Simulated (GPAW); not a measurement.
# HgTe (Coloradoite) (F-43m) in GPAW: further runs

One crystal, HgTe (Coloradoite), is run at these levels: PBEsol+D3, revPBE+D3, SCAN, WC; tasks: equation of state.

Program: GPAW 26.7.0. These are calculated values, not measurements. Logs are shortened: lines on timing, memory, paths and dates and some standing lists are left out, and cuts for length are marked. The log counts tension as positive stress, the text compression.

**The experiment to reproduce.**

From a printed reference work, monograph, for a bulk crystal of HgTe: bulk modulus 43 GPa.

How close the calculation comes is told below.

## (1) The crystal as given

It takes space group F-43m (No. 216, cubic). The conventional cell has a = 6.429 Å, b = 6.429 Å, c = 6.429 Å, α = 90.00°, β = 90.00°, γ = 90.00°. Hg (site symmetry -43m) has 4 Te at 2.78 Å as nearest neighbours. Te (site symmetry -43m) has 4 Hg at 2.78 Å as nearest neighbours.

## (2) Equation of state, PBEsol+D3

Input file run.py:

```python
import spglib
from ase import Atoms
from ase.calculators.mixing import SumCalculator
from ase.eos import EquationOfState
from ase.io import Trajectory, read
from ase.units import GPa
from dftd3.ase import DFTD3
from gpaw import GPAW, PW, setup_paths

setup_paths.insert(0, '.')

atoms = read('HgTe.cif')
cell, positions, numbers = spglib.find_primitive(
    (atoms.cell[:], atoms.get_scaled_positions(), atoms.numbers), symprec=1e-4)
atoms = Atoms(numbers, cell=cell, scaled_positions=positions, pbc=True)

traj = Trajectory('eos.traj', 'w')
volumes, energies = [], []
for x in [0.94, 0.96, 0.98, 1.0, 1.02, 1.04, 1.06]:
    a = atoms.copy()
    a.set_cell(atoms.cell * x**(1 / 3), scale_atoms=True)
    calc = GPAW(mode=PW(600),
                xc='PBEsol',
                kpts={'size': (6, 6, 6), 'gamma': True},
                occupations={'name': 'fermi-dirac', 'width': 0.05},
                nbands=18,
                convergence={'density': 1e-05, 'energy': 1e-05},
                maxiter=150,
                txt=f'eos-{x:.2f}.txt')
    a.calc = SumCalculator([calc, DFTD3(method='pbesol', damping='d3zero')])
    energies.append(a.get_potential_energy())
    volumes.append(a.get_volume())
    p = -a.get_stress()[:3].mean() / GPa
    calc.write(f'eos-{x:.2f}.gpw')
    traj.write(a)
    print(f'{x:.2f} {volumes[-1]:10.4f} A^3 {energies[-1]:14.6f} eV {p:9.3f} GPa', flush=True)

v0, e0, B = EquationOfState(volumes, energies, eos='birchmurnaghan').fit()
print(f'V0 = {v0:.4f} A^3, E0 = {e0:.6f} eV, B0 = {B / GPa:.2f} GPa')
```

Input file HgTe.cif:

```cif
data_HgTe
_cell_length_a 6.42900000
_cell_length_b 6.42900000
_cell_length_c 6.42900000
_cell_angle_alpha 90.00000000
_cell_angle_beta 90.00000000
_cell_angle_gamma 90.00000000
_space_group_name_H-M_alt 'F-43m'
_space_group_name_Hall 'F -4 2 3'
_space_group_IT_number 216
loop_
_space_group_symop_operation_xyz
'x,y,z'
'y,-x,-z'
'-x,-y,z'
'-y,x,-z'
'x,-y,-z'
'y,x,z'
'-x,y,-z'
'-y,-x,z'
'z,x,y'
'-z,y,-x'
'z,-x,-y'
'-z,-y,x'
'-z,x,-y'
'z,y,x'
'-z,-x,y'
'z,-y,-x'
'y,z,x'
'-x,-z,y'
'-y,z,-x'
'x,-z,-y'
'-y,-z,x'
'x,z,y'
'y,-z,-x'
'-x,z,-y'
'x,y+1/2,z+1/2'
'y,-x+1/2,-z+1/2'
'-x,-y+1/2,z+1/2'
'-y,x+1/2,-z+1/2'
'x,-y+1/2,-z+1/2'
'y,x+1/2,z+1/2'
'-x,y+1/2,-z+1/2'
'-y,-x+1/2,z+1/2'
'z,x+1/2,y+1/2'
'-z,y+1/2,-x+1/2'
'z,-x+1/2,-y+1/2'
'-z,-y+1/2,x+1/2'
'-z,x+1/2,-y+1/2'
'z,y+1/2,x+1/2'
'-z,-x+1/2,y+1/2'
'z,-y+1/2,-x+1/2'
'y,z+1/2,x+1/2'
'-x,-z+1/2,y+1/2'
'-y,z+1/2,-x+1/2'
'x,-z+1/2,-y+1/2'
'-y,-z+1/2,x+1/2'
'x,z+1/2,y+1/2'
'y,-z+1/2,-x+1/2'
'-x,z+1/2,-y+1/2'
'x+1/2,y,z+1/2'
'y+1/2,-x,-z+1/2'
'-x+1/2,-y,z+1/2'
'-y+1/2,x,-z+1/2'
'x+1/2,-y,-z+1/2'
'y+1/2,x,z+1/2'
'-x+1/2,y,-z+1/2'
'-y+1/2,-x,z+1/2'
'z+1/2,x,y+1/2'
'-z+1/2,y,-x+1/2'
'z+1/2,-x,-y+1/2'
'-z+1/2,-y,x+1/2'
'-z+1/2,x,-y+1/2'
'z+1/2,y,x+1/2'
'-z+1/2,-x,y+1/2'
'z+1/2,-y,-x+1/2'
'y+1/2,z,x+1/2'
'-x+1/2,-z,y+1/2'
'-y+1/2,z,-x+1/2'
'x+1/2,-z,-y+1/2'
'-y+1/2,-z,x+1/2'
'x+1/2,z,y+1/2'
'y+1/2,-z,-x+1/2'
'-x+1/2,z,-y+1/2'
'x+1/2,y+1/2,z'
'y+1/2,-x+1/2,-z'
'-x+1/2,-y+1/2,z'
'-y+1/2,x+1/2,-z'
'x+1/2,-y+1/2,-z'
'y+1/2,x+1/2,z'
'-x+1/2,y+1/2,-z'
'-y+1/2,-x+1/2,z'
'z+1/2,x+1/2,y'
'-z+1/2,y+1/2,-x'
'z+1/2,-x+1/2,-y'
'-z+1/2,-y+1/2,x'
'-z+1/2,x+1/2,-y'
'z+1/2,y+1/2,x'
'-z+1/2,-x+1/2,y'
'z+1/2,-y+1/2,-x'
'y+1/2,z+1/2,x'
'-x+1/2,-z+1/2,y'
'-y+1/2,z+1/2,-x'
'x+1/2,-z+1/2,-y'
'-y+1/2,-z+1/2,x'
'x+1/2,z+1/2,y'
'y+1/2,-z+1/2,-x'
'-x+1/2,z+1/2,-y'
loop_
_atom_site_label
_atom_site_type_symbol
_atom_site_symmetry_multiplicity
_atom_site_Wyckoff_symbol
_atom_site_fract_x
_atom_site_fract_y
_atom_site_fract_z
_atom_site_occupancy
Hg1 Hg 4 a 0.0000000000 0.0000000000 0.0000000000 1
Te1 Te 4 c 0.2500000000 0.2500000000 0.2500000000 1
```

Potentials or basis: PAW data sets generated in the run's folder for this functional, pw.

Command:

```
> gpaw-setup -f PBEsol Hg Te
> OMP_NUM_THREADS=1 python run.py
```

Log:

```text
__  _  _
 | _ |_)|_||  |
 |__||  | ||/\| - 26.7.0

Input parameters:
  mode=PW(ecut=600.0),
  convergence={'density': 1e-05, 'energy': 1e-05},
  kpts=MonkhorstPack(size=(6, 6, 6), gamma=True),
  maxiter=150,
  nbands=18,
  occupations=Occupations(name='fermi-dirac', width=0.05),
  xc=XC(name='PBEsol')

Diagonalizing LCAO Hamiltonian
Converting LCAO to pw mode

            Te

       Hg

Atoms  # Å, Bohr magnetons
|   | symbol |        x |        y |        z |    initial magnetic moments |
|---|--------|----------|----------|----------|-----------------------------|
| 0 |     Hg | 0.000000 | 0.000000 | 0.000000 | ( 0.0000,  0.0000,  0.0000) |
| 1 |     Te | 1.574440 | 1.574440 | 1.574440 | ( 0.0000,  0.0000,  0.0000) |

Unit cell  # Å
| periodic |        x |        y |        z |  lengths |    angles |
|----------|----------|----------|----------|----------|-----------|
|      yes | 0.000000 | 3.148880 | 3.148880 | 4.453188 | 60.000000 |
|      yes | 3.148880 | 0.000000 | 3.148880 | 4.453188 | 60.000000 |
|      yes | 3.148880 | 3.148880 | 0.000000 | 4.453188 | 60.000000 |

Number of symmetries: 24
Symmetry operations  # r_c * U_cc + t_c -> r_c
|    | kind |            matrix            |
|----|------|------------------------------|
|  0 |  E   |  1, 0, 0,  0, 1, 0,  0, 0, 1 |
|  1 |  σ   |  1, 0, 0,  0, 0, 1,  0, 1, 0 |
|  2 |  σ   |  1, 0,-1,  0, 1,-1,  0, 0,-1 |
|  3 |  C3  |  1, 0,-1,  0, 0,-1,  0, 1,-1 |
|  4 |  C3  |  1,-1, 0,  0,-1, 1,  0,-1, 0 |
|  5 |  σ   |  1,-1, 0,  0,-1, 0,  0,-1, 1 |
|  6 |  σ   |  0, 1, 0,  1, 0, 0,  0, 0, 1 |
|  7 |  C3  |  0, 1, 0,  0, 0, 1,  1, 0, 0 |
|  8 |  C2  |  0, 1,-1,  1, 0,-1,  0, 0,-1 |
|  9 |  S4  |  0, 1,-1,  0, 0,-1,  1, 0,-1 |
| 10 |  C3  |  0, 0, 1,  1, 0, 0,  0, 1, 0 |
| 11 |  σ   |  0, 0, 1,  0, 1, 0,  1, 0, 0 |
| 12 |  S4  |  0, 0,-1,  1, 0,-1,  0, 1,-1 |
| 13 |  C3  |  0, 0,-1,  0, 1,-1,  1, 0,-1 |
| 14 |  S4  |  0,-1, 1,  1,-1, 0,  0,-1, 0 |
| 15 |  C2  |  0,-1, 1,  0,-1, 0,  1,-1, 0 |
| 16 |  C3  |  0,-1, 0,  1,-1, 0,  0,-1, 1 |
| 17 |  S4  |  0,-1, 0,  0,-1, 1,  1,-1, 0 |
| 18 |  S4  | -1, 1, 0, -1, 0, 1, -1, 0, 0 |
| 19 |  C3  | -1, 1, 0, -1, 0, 0, -1, 0, 1 |
| 20 |  C3  | -1, 0, 1, -1, 1, 0, -1, 0, 0 |
| 21 |  S4  | -1, 0, 1, -1, 0, 0, -1, 1, 0 |
| 22 |  σ   | -1, 0, 0, -1, 1, 0, -1, 0, 1 |
| 23 |  C2  | -1, 0, 0, -1, 0, 1, -1, 1, 0 |

BZ-sampling:
  Number of BZ points: 216
  Number of IBZ points: 16

  Monkhorst-Pack size: [6, 6, 6]
  Monkhorst-Pack shift: [0.08333333333333333, 0.08333333333333333, 0.08333333333333333]

K-points  # in reciprocal-cell coordinates
|     |                                coordinates |     weight |
|-----|--------------------------------------------|------------|
|   0 | (  0.00000000,   0.00000000,   0.00000000) | 0.00462963 |
|   1 | (  0.16666667,   0.16666667,   0.00000000) | 0.02777778 |
|   2 | (  0.16666667,   0.16666667,   0.16666667) | 0.03703704 |
|   3 | (  0.33333333,   0.16666667,   0.16666667) | 0.05555556 |
|   4 | (  0.33333333,   0.33333333,  -0.33333333) | 0.05555556 |
|   5 | (  0.33333333,   0.33333333,   0.00000000) | 0.02777778 |
|   6 | (  0.33333333,   0.33333333,   0.16666667) | 0.11111111 |
|   7 | (  0.33333333,   0.33333333,   0.33333333) | 0.03703704 |
|   8 | (  0.50000000,   0.33333333,  -0.33333333) | 0.11111111 |
|   9 | (  0.50000000,   0.33333333,  -0.16666667) | 0.05555556 |
| ... |                                            |            |
|  15 | (  0.50000000,   0.50000000,   0.50000000) | 0.01851852 |

Plane wave coefficients: 2100
Cutoff: 600.0 eV

Spin-components: 1 (collinear spins)
Bands:           18
Projectors:      11
Spin-degeneracy: 2
Datatype:        complex128

Parallelization:
  kpt:    1
  domain: 1
  band:   1

Density:
  Valence electrons: 24.0
  Components: 1
  Grid points: [27 27 27]
  Charge: 0.0  # |e|

Potential:
  Grid points: [27 27 27]

species:
  Hg:
    name:    Mercury
    Z:       80.0
    valence: 18
    core:    62
    charge:  0.0  # [|e|]
    compensation charges:
      type: gauss
      rc: 0.41  # [Å]
      lmax: 2
    cutoffs:
      filter: 2.17  # [Å]
      core: 2.06  # [Å]
    projectors
    | kind |    occ | energy [eV] | rcut [Å] |
    |------|--------|-------------|----------|
    |   6s |  2.000 |      -6.832 |    1.307 |
    |   5p |  6.000 |     -66.590 |    1.291 |
    |   6p |  0.000 |      -1.002 |    1.291 |
    |   5d | 10.000 |      -9.910 |    1.302 |
    |    s |        |      20.379 |    1.307 |
    |    d |        |      17.301 |    1.302 |

    Using partial waves for Hg as LCAO basis

  Te:
    name:    Tellurium
    Z:       52.0
    valence: 6
    core:    46
    charge:  0.0  # [|e|]
    compensation charges:
      type: gauss
      rc: 0.36  # [Å]
      lmax: 2
    cutoffs:
      filter: 2.09  # [Å]
      core: 3.17  # [Å]
    projectors
    | kind |    occ | energy [eV] | rcut [Å] |
    |------|--------|-------------|----------|
    |   5s |  2.000 |     -15.132 |    1.180 |
    |   5p |  4.000 |      -5.970 |    1.196 |
    |    s |        |      12.080 |    1.180 |
    |    p |        |      21.241 |    1.196 |
    |    d |        |       0.000 |    1.238 |

    Using partial waves for Te as LCAO basis

Reference energy: -717722.197136  # eV

eigensolver:
  PPCG
  Converge bands: occupied
  niter=2

density mixing:
  MSR1-Mixer
  Pratt-step length: 0.05
  Maximum mixing coefficient: 0.75
  Old densities: 10
  SVD Regularization: 0.005
  Good broyden scale: 1.0
  Trust region scale: 1.0
  Backstep threshold: 4.0
  History deletion threshold: 6.0
  Fourier metric: weight=20.0, sigma=0.015

occupation numbers:
  Fermi-Dirac:
    width: 0.0500  # eV

poisson solver:
  ecut: 4800.0  # eV

xc functional:
  name: PBEsol with 2 nearest neighbor stencil

convergence criteria:
- Maximum integral of absolute [dens]ity change: 1e-05 electrons / valence electron
- Maximum [total energy] change in last 3 cyles: 1e-05 eV / valence electron
- Maximum integral of absolute [eigenst]ate change: 4e-08 eV^2 / valence electron
maximum number of iterations: 150

SCF iterations
|iter     | |      energy | eigst |  dens |
|---------|-|-------------|-------|-------|
|iter:   1| |   -5.294825 | -0.03 |       |
|iter:   2| |   -5.249786 | -2.04 | -1.43 |
|iter:   3| |   -5.117410 | -1.98 | -1.47 |
|iter:   4| |   -5.126129 | -2.78 | -1.88 |
|iter:   5| |   -5.132073 | -3.05 | -2.20 |
|iter:   6| |   -5.132335 | -4.48 | -3.35 |
|iter:   7| |   -5.132378 | -5.01 | -3.72 |
|iter:   8| |   -5.132378c| -6.70 | -4.31 |
|iter:   9| |   -5.132378c| -7.21 | -4.98 |
|iter:  10| |   -5.132378c| -8.01c| -5.63c|

Converged in 10 steps
Energy contributions relative to reference atoms: (reference = -717722.197136)

Energy contributions:
  Kinetic:          35.299622
  Coulomb:         -29.230435
  Zero:             -2.060280
  External:          0.000000
  Xc:               -9.140830
  Entropy:          -0.000913
  Spinorbit:         0.000000
  ----------------------------
  Free energy:      -5.132834
  Extrapolated:     -5.132378

dipole moment: (-26.743657, -26.743657, -26.743657)  # |e|*Ang

Fermi level: 5.375
Eigenvalues  # (at kpt = [0.000, 0.000, 0.000])
| band index |      eig [eV] | occ [0-2] |
|------------|---------------|-----------|
|          0 |       -58.496 |     2.000 |
|        ... |               |           |
|          5 |        -2.602 |     2.000 |
|          6 |        -2.602 |     2.000 |
|          7 |        -1.994 |     2.000 |
|          8 |        -1.994 |     2.000 |
|          9 |         4.841 |     2.000 |
|         10 |         5.339 |     1.338 |
|         11 |         5.339 |     1.338 |
|         12 |         5.339 |     1.338 |
|         13 |         9.402 |     0.000 |
|         14 |         9.402 |     0.000 |
|         15 |         9.402 |     0.000 |
|         16 |        11.679 |     0.000 |
|         17 |        15.062 |     0.000 |

No gap
No difference between direct/indirect transitions

Stress tensor  # eV/Ang^3
|         x |         y |         z |
|-----------|-----------|-----------|
| -0.034008 |  0.000000 |  0.000000 |
|  0.000000 | -0.034008 |  0.000000 |
|  0.000000 |  0.000000 | -0.034008 |

# Writing to eos-0.94.gpw (mode='')
```

Wall time 100 s (1 thread of Intel Xeon Platinum 8488C (Sapphire Rapids), shared host); peak memory 0.27 GiB.

Results:

| Item | Value |
| --- | --- |
| Equilibrium volume | 33.37 Å³/atom |
| Bulk modulus | 46 GPa |
| Pressure derivative of the bulk modulus | 5.2 |

Energy against volume, from the lowest point:
```csv
volume (Å³/atom),energy (meV/atom)
31.223,22.88
31.887,10.39
32.551,2.96
33.215,0.00
33.880,0.99
34.544,5.46
35.208,13.03
```

## (3) Equation of state, revPBE+D3

Edit run.py of step 2 so:

```diff
@@ -1,3 +1 @@
-import spglib
-from ase import Atoms
 from ase.calculators.mixing import SumCalculator
@@ -7,10 +5,5 @@
 from dftd3.ase import DFTD3
-from gpaw import GPAW, PW, setup_paths
+from gpaw import GPAW, PW
 
-setup_paths.insert(0, '.')
-
-atoms = read('HgTe.cif')
-cell, positions, numbers = spglib.find_primitive(
-    (atoms.cell[:], atoms.get_scaled_positions(), atoms.numbers), symprec=1e-4)
-atoms = Atoms(numbers, cell=cell, scaled_positions=positions, pbc=True)
+atoms = read('POSCAR')
 
@@ -22,3 +15,3 @@
     calc = GPAW(mode=PW(600),
-                xc='PBEsol',
+                xc='revPBE',
                 kpts={'size': (6, 6, 6), 'gamma': True},
@@ -29,3 +22,3 @@
                 txt=f'eos-{x:.2f}.txt')
-    a.calc = SumCalculator([calc, DFTD3(method='pbesol', damping='d3zero')])
+    a.calc = SumCalculator([calc, DFTD3(method='revpbe', damping='d3zero')])
     energies.append(a.get_potential_energy())
```

Input file POSCAR:

```
HgTe
1.0
    0.0000000000      3.2145000000      3.2145000000
    3.2145000000      0.0000000000      3.2145000000
    3.2145000000      3.2145000000      0.0000000000
Hg Te
1 1
Direct
    0.0000000000      0.0000000000      0.0000000000
    0.7500000000      0.7500000000      0.7500000000
```

Potentials or basis: the program's PAW data sets (release 1.2.1) made for this functional, pw.

Command:

```
> OMP_NUM_THREADS=1 python run.py
```

It took 80 s on 1 thread of Intel Xeon Platinum 8488C (Sapphire Rapids), shared host; peak memory 0.26 GiB.

The run converged. Its results:

* Equilibrium volume: 34.84 Å³/atom
* Bulk modulus: 38 GPa
* Pressure derivative of the bulk modulus: 5.6

Energy against volume, from the lowest point:
| volume (Å³/atom) | energy (meV/atom) |
| --- | --- |
| 31.223 | 55.71 |
| 31.887 | 35.33 |
| 32.551 | 20.15 |
| 33.215 | 9.55 |
| 33.880 | 3.00 |
| 34.544 | 0.00 |
| 35.208 | 0.17 |

The run has no spin-orbit coupling, so splittings on Hg, Te are missing.

## (4) Equation of state, SCAN

Edit run.py of step 3 so:

```diff
@@ -1,2 +1,3 @@
-from ase.calculators.mixing import SumCalculator
+import spglib
+from ase import Atoms
 from ase.eos import EquationOfState
@@ -4,6 +5,8 @@
 from ase.units import GPa
-from dftd3.ase import DFTD3
 from gpaw import GPAW, PW
 
-atoms = read('POSCAR')
+atoms = read('HgTe.cif')
+cell, positions, numbers = spglib.find_primitive(
+    (atoms.cell[:], atoms.get_scaled_positions(), atoms.numbers), symprec=1e-4)
+atoms = Atoms(numbers, cell=cell, scaled_positions=positions, pbc=True)
 
@@ -15,3 +18,3 @@
     calc = GPAW(mode=PW(600),
-                xc='revPBE',
+                xc='MGGA_X_SCAN+MGGA_C_SCAN',
                 kpts={'size': (6, 6, 6), 'gamma': True},
@@ -22,4 +25,4 @@
                 txt=f'eos-{x:.2f}.txt')
-    a.calc = SumCalculator([calc, DFTD3(method='revpbe', damping='d3zero')])
-    energies.append(a.get_potential_energy())
+    a.calc = calc
+    energies.append(a.get_potential_energy(force_consistent=True))
     volumes.append(a.get_volume())
```

HgTe.cif is that of step 2.

Potentials or basis: GPAW PAW data sets (gpaw-data 1.2.1), pw.

Command:

```
> OMP_NUM_THREADS=1 python run.py
```

Run time: 5.3 min. Hardware: 1 thread of Intel Xeon Platinum 8488C (Sapphire Rapids), shared host; peak memory 1.1 GiB.

Results (log left out):

| Item | Value |
| --- | --- |
| Equilibrium volume | 34.20 Å³/atom (rough: see the caveat) |
| Bulk modulus | 40 GPa (rough) |

Energy against volume, from the lowest point:
| volume (Å³/atom) | energy (meV/atom) |
| --- | --- |
| 31.223 | 39.11 |
| 31.887 | 22.39 |
| 32.551 | 10.73 |
| 33.215 | 3.39 |
| 33.880 | 0.00 |
| 34.544 | 0.01 |
| 35.208 | 3.16 |

Caveat: the PAW data sets were made with another functional, which shifts forces and pressure a little. Spin-orbit coupling is left out, which matters for the levels of Hg, Te.

## (5) Equation of state, WC

Edit run.py of step 4 so:

```diff
@@ -1,12 +1,17 @@
-import spglib
-from ase import Atoms
 from ase.eos import EquationOfState
-from ase.io import Trajectory, read
+from ase.io import Trajectory
+from ase.spacegroup import crystal
 from ase.units import GPa
-from gpaw import GPAW, PW
+from gpaw import GPAW, PW, setup_paths
 
-atoms = read('HgTe.cif')
-cell, positions, numbers = spglib.find_primitive(
-    (atoms.cell[:], atoms.get_scaled_positions(), atoms.numbers), symprec=1e-4)
-atoms = Atoms(numbers, cell=cell, scaled_positions=positions, pbc=True)
+setup_paths.insert(0, '.')
+
+# Hg 4a
+# Te 4c
+atoms = crystal(['Hg', 'Te'],
+                basis=[[0.0, 0.0, 0.0],
+                       [0.25, 0.25, 0.25]],
+                spacegroup=216, setting=1,  # F-43m
+                cellpar=[6.429, 6.429, 6.429, 90.0, 90.0, 90.0],
+                primitive_cell=True)
 
@@ -18,3 +23,3 @@
     calc = GPAW(mode=PW(600),
-                xc='MGGA_X_SCAN+MGGA_C_SCAN',
+                xc='WC',
                 kpts={'size': (6, 6, 6), 'gamma': True},
```

Potentials or basis: PAW data sets generated in the run's folder for this functional, pw.

Command:

```
> gpaw-setup -f WC Hg Te
> OMP_NUM_THREADS=1 python run.py
```

Run time: 94 s. Hardware: 1 thread of Intel Xeon Platinum 8488C (Sapphire Rapids), shared host; peak memory 0.25 GiB.

The run converged. Its results:

- Equilibrium volume: 34.61 Å³/atom
- Bulk modulus: 42 GPa
- Pressure derivative of the bulk modulus: 5.1

Energy against volume, from the lowest point:
| volume (Å³/atom) | energy (meV/atom) |
| --- | --- |
| 31.223 | 53.40 |
| 31.887 | 33.04 |
| 32.551 | 18.09 |
| 33.215 | 7.94 |
| 33.880 | 2.08 |
| 34.544 | 0.00 |
| 35.208 | 1.30 |

## (6) The runs side by side

```tsv
level	potentials or basis	V0 of scaled cells (Å³/atom)	B0 (GPa)
PBEsol+D3	PAW data sets generated in the run's folder for this functional, pw	33.37	46
revPBE+D3	the program's PAW data sets (release 1.2.1) made for this functional, pw	34.84	38
SCAN	GPAW PAW data sets (gpaw-data 1.2.1), pw	-	-
WC	PAW data sets generated in the run's folder for this functional, pw	34.61	42
```

Alike in all rows: task equation of state; no spin polarisation; cell as given; k mesh 6 × 6 × 6; cutoff (eV) 600; smearing fermi-dirac 0.05 eV.

Caveats: the PAW data sets were made with another functional, which shifts forces and pressure a little (some runs).

Total energies depend on the potentials used, so only differences within one code and one set of settings carry meaning.

## (7) How close it comes

Step 2. Measured bulk modulus of HgTe: 43 GPa (a printed reference work, monograph). This calculation gives 46 GPa (+8.0 %). The fit is for a static lattice scaled at fixed shape and fixed fractional positions.

Step 3. Against the measured bulk modulus of HgTe, 43 GPa (a printed reference work, monograph), the calculated 38 GPa is off by -12.5 %. The fit is for a static lattice scaled at fixed shape and fixed fractional positions.

Step 5. Against the measured bulk modulus of HgTe, 43 GPa (a printed reference work, monograph), the calculated 42 GPa is off by -2.5 %. The fit is for a static lattice scaled at fixed shape and fixed fractional positions.
